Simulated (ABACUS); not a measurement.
The system is CoS.

```
CELL_PARAMETERS angstrom
3.62338 0.00000 0.00000
0.00000 3.62338 0.00000
0.00000 0.00000 5.01289
ATOMIC_POSITIONS crystal
Co 0.50000 0.50000 0.00000
Co 0.00000 0.00000 0.00000
S 0.00000 0.50000 0.23491
S 0.50000 0.00000 0.76509
```

Measurements of this composition are mostly on another form, of space group No. 194.

| Quantity | Value |
| --- | --- |
| Program | ABACUS 3.10.1 |
| Task | single point |
| Functional | PBE |
| Potentials or basis | PseudoDojo NC SR 0.4.1 PBE standard |
| Cutoff | 1320 eV |
| Density cutoff | 5279 eV |
| Basis | plane waves |
| k mesh | 7 × 7 × 6 |
| Occupations | fermi-dirac, width 0.05 eV |
| Spin | collinear spin, ferromagnetic start |
| Starting moments | [2.0, 2.0, 0.0, 0.0] μB |

On this cell: pressure 3.1 GPa; largest force 0.417 eV/Å; net moment 0.96 μB per cell; band gap on the k mesh none (metal or under the smearing width).

The same run follows on a disturbed copy (atoms moved at random, drawn with an rms of 0.05 Å):

```
CELL_PARAMETERS angstrom
3.62338 0.00000 0.00000
0.00000 3.62338 0.00000
0.00000 0.00000 5.01289
ATOMIC_POSITIONS crystal
Co 0.48949 0.49367 0.99728
Co 0.99892 0.00489 0.99776
S 0.99425 0.50042 0.23479
S 0.49681 0.98716 0.76503
```

Problem. What changes?

Solution. The energy (extrapolated to zero smearing) moves by +4.1 meV/atom; pressure 3.2 GPa; largest force 0.633 eV/Å; net moment 0.96 μB per cell; band gap on the k mesh none (metal or under the smearing width).

Forces in eV/Å, atoms in the order of the input:
```
Co   0.334 -0.014  0.129
Co  -0.246 -0.400  0.100
S   -0.125  0.099  0.318
S    0.037  0.315 -0.548
```

Stress tensor (GPa, compression positive):
```
 2.88  0.13 -0.47
 0.13  3.05 -0.57
-0.47 -0.57  3.61
```

Timing: of two timed runs behind this (PBE single point; inputs of 4 atoms), the shorter took 2.1 min of wall time and the longer 8.2 min, on 4 MPI ranks of Intel Xeon Platinum 8259CL (Skylake/Cascade Lake). Launch command: `OMP_NUM_THREADS=1 mpirun -np 4 abacus > log`. The hosts were shared with other jobs, which can slow a run.
